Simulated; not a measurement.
## SiS$_{2}$: from stress constants e to strain constants d (computed with an electronic-structure code)

Space group I-42d (No. 122), 6 atoms in the cell of the first input below: a = 5.914 Å, b = 5.914 Å, c = 5.914 Å, α = 122.98°, β = 122.98°, γ = 84.92°.

The structure is a measured one, not always of the ambient phase, relaxed without spin–orbit coupling to zero pressure (pressure 0.0 GPa with this functional, without spin–orbit coupling). Functional: PBE.

Input:

```yaml
crystal:
  lattice:
    - [-2.8230649897, 2.8230649897, 4.3631739895]
    - [2.8230649897, -2.8230649897, 4.3631739895]
    - [2.8230649897, 2.8230649897, -4.3631739895]
  atoms:
    - { symbol: Si, position: [0.0, 0.0, 0.0] }
    - { symbol: Si, position: [0.75, 0.25, 0.5] }
    - { symbol: S, position: [0.375, 0.3389299598, 0.4639299598] }
    - { symbol: S, position: [0.6610700402, 0.125, 0.0360700402] }
    - { symbol: S, position: [0.875, 0.9110700402, 0.5360700402] }
    - { symbol: S, position: [0.0889299598, 0.625, 0.9639299598] }
basis:
  ecutwfc: 420
  ecutrho_ratio: 4
kpoints:
  mp_grid: { grid: [8, 8, 8] }
hamiltonian:
  xc: pbe
scf:
  occupations: { method: fixed }
output:
  forces: true
  stress: true
  eigenvalues: true
  polarization: {}
elastic:
  mode: relaxed_ion
  stencil: two_point
```

```bash
dft run input.yaml --threads 8 --pin off --max-ram 15360MiB --backend cpu --events-out ev --progress --plain --runs-dir out
```

Time: 66 s on 8 threads of AMD EPYC 9R45 96-Core Processor (Zen 5), with other jobs on the host, peak memory 0.99 GiB.

Elastic constants with relaxed ions (GPa, engineering shears):

|  | xx | yy | zz | yz | xz | xy |
| --- | --- | --- | --- | --- | --- | --- |
| xx | 49.6 | -2.5 | 22.7 | 0.0 | 0.0 | 0.0 |
| yy | -2.5 | 49.6 | 22.7 | 0.0 | 0.0 | 0.0 |
| zz | 22.7 | 22.7 | 46.2 | 0.0 | 0.0 | 0.0 |
| yz | 0.0 | 0.0 | 0.0 | 28.6 | 0.0 | 0.0 |
| xz | 0.0 | 0.0 | 0.0 | 0.0 | 28.6 | 0.0 |
| xy | 0.0 | 0.0 | 0.0 | 0.0 | 0.0 | 15.0 |

Proper piezoelectric stress tensor e (C/m²):

|  | xx | yy | zz | yz | xz | xy |
| --- | --- | --- | --- | --- | --- | --- |
| x | 0.000 | 0.000 | 0.000 | -0.015 | 0.000 | 0.000 |
| y | 0.000 | 0.000 | 0.000 | 0.000 | -0.015 | 0.000 |
| z | 0.000 | 0.000 | 0.000 | 0.000 | 0.000 | 0.132 |

Signs follow the polarity of the cell as typed: the inverted crystal has all signs reversed.

Task: Which piezoelectric strain constant d is largest in size (symmetry may tie others with it)?

Result: d = e C⁻¹ gives d(z; xy) = 8.8 pC/N.

|  | xx | yy | zz | yz | xz | xy |
| --- | --- | --- | --- | --- | --- | --- |
| x | 0.0 | 0.0 | 0.0 | -0.5 | 0.0 | 0.0 |
| y | 0.0 | 0.0 | 0.0 | 0.0 | -0.5 | 0.0 |
| z | 0.0 | 0.0 | 0.0 | 0.0 | 0.0 | 8.8 |

The piezoelectric response is almost entirely a polarization along z under in-plane xy shear. The other independent coefficient, shared by the yz and xz shears, is far smaller. Most of this contrast is already present in e (0.132 against -0.015 C/m²). The softer xy shear, 15.0 against 28.6 GPa, widens it further in d. Normal stresses along the crystal axes give no polarization, as the point group requires, but uniaxial stress along an in-plane diagonal would, because it contains xy shear.

The tetragonal form is a framework of corner-sharing SiS₄ tetrahedra, in which bending at the sulfur bridges costs much less than stretching Si–S bonds. The negative xx–yy constant fits this picture: the full elastic matrix implies lateral expansion in the plane under axial tension, probably through cooperative tetrahedral rotation, as in cristobalite. The same hinges probably ease the xy shear, though the total e doesn't show how far sulfur displacements, rather than electronic polarization, produce the charge. The result doesn't carry over to the ambient chain polymorph with edge-sharing tetrahedra, which is centrosymmetric and therefore not piezoelectric.
